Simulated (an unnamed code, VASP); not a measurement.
**One calculation of CdTe, two programs**

```
Te Cd
1.0
     0.01966    3.13997    3.17043
     3.25480   -0.08702    3.27711
     3.16689    3.15873    0.00090
Te Cd
1 1
Direct
  0.75000 0.75000 0.75000
  0.00000 0.00000 0.00000
```

Change from the starting cell: cell strained at random at fixed volume.

Alike in both runs: functional PBE; k mesh 5 × 5 × 5; occupations fermi-dirac, width 0.01 eV; non-collinear spin, spin-orbit coupling.

|  | VASP | unnamed code |
| --- | --- | --- |
| version | VASP 6.6.1 | unnamed code |
| potentials or method | VASP PAW PBE potentials, release 64 (Te, Cd), cutoff 520 eV | all-electron LAPW, relativistic spinors |
| task | single point | band structure |

The unnamed code gave:

* gap on the k mesh at the Fermi level (eV): 0.54
* least direct gap on the mesh (eV): 0.54
* pressure (GPa): 4.5
* largest component of the traceless stress (GPa): 1.42
* rms of the force components (eV/Å): 0.204
* net moment per atom (μB): 0.00

**Question.** What did VASP give for the same quantities?

**Answer.** gap on the k mesh at the Fermi level (eV): 0.54; least direct gap on the mesh (eV): 0.54; pressure (GPa): 4.7; largest component of the traceless stress (GPa): 1.44; rms of the force components (eV/Å): 0.208; net moment per atom (μB): 0.00.

Atom by atom the forces differ by 0.004 eV/Å (rms over components). The unnamed code ran all-electron here, so the differences hold the error of VASP's frozen core and of both bases.

Run times:

|  | VASP | unnamed code |
| --- | --- | --- |
| wall time | not given | 220 s |
| run on | 1 core | 1 thread |
| processor | Intel Xeon Platinum 8259CL (Skylake/Cascade Lake) | Arm Neoverse V1 |
| launch command | `mpirun -np 1 vasp_ncl > vasp.out` | `dft run input.yaml --threads 1 --pin off --max-ram 2560MiB --backend cpu --events-out ev --progress --plain --runs-dir out` |

Each run was timed once on a shared host, so it is rough. A run may also have computed things that aren't shown. The unnamed code was a development build. These times show the scale of the cost.
